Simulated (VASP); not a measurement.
TaNi3:

```
CELL_PARAMETERS angstrom
0.00000 2.55115 3.70454
2.54639 0.00000 3.70454
2.54639 2.55115 0.00000
ATOMIC_POSITIONS crystal
Ta 0.00000 0.00000 0.00000
Ni 0.50000 0.50000 0.50000
Ni 0.25000 0.25000 0.25000
Ni 0.75000 0.75000 0.75000
```

The cell comes from a database or a generator and needn't be the stable form of this composition.

```yaml
Program: VASP 6.6.1
Task: relaxation of cell and atoms
Functional: PBE
Potentials_or_basis: VASP PAW PBE potentials, release 64 (Ta_pv, Ni)
Cutoff: 600 eV
k_mesh: 6 × 6 × 6
Occupations: gaussian, width 0.1 eV
Spin: no spin polarisation
```

At the start: pressure 6.8 GPa; volume 12.03 Å³/atom.

Where does the relaxation end?

Over 3 steps the energy falls by 7.4 meV/atom and the volume is 12.39 Å³/atom (+3.0 %); space group I4/mmm (No. 139, to 0.05 Å).

The path:
| step | energy change (eV) | largest force (eV/Å) | pressure (GPa) | volume (Å³) |
| --- | --- | --- | --- | --- |
| 1 | 0.0000 | 0.0000 | 6.79 | 48.13 |
| 2 | 0.0328 | 0.0000 | -8.57 | 51.77 |
| 3 | -0.0295 | 0.0000 | -0.06 | 49.57 |

Final structure:
```
CELL_PARAMETERS angstrom
0.00000 2.57447 3.74355
2.57144 0.00000 3.74355
2.57144 2.57447 0.00000
ATOMIC_POSITIONS crystal
Ta 0.00000 0.00000 0.00000
Ni 0.50000 0.50000 0.50000
Ni 0.25000 0.25000 0.25000
Ni 0.75000 0.75000 0.75000
```

Cost: the PBE cell relaxation behind this (4 atoms in its input) took 3.1 min of wall time on one MPI rank of Intel Xeon Platinum 8488C (Sapphire Rapids). Command: `mpirun -np 1 vasp_std > vasp.out`. The host was shared with other jobs, which can slow a run.
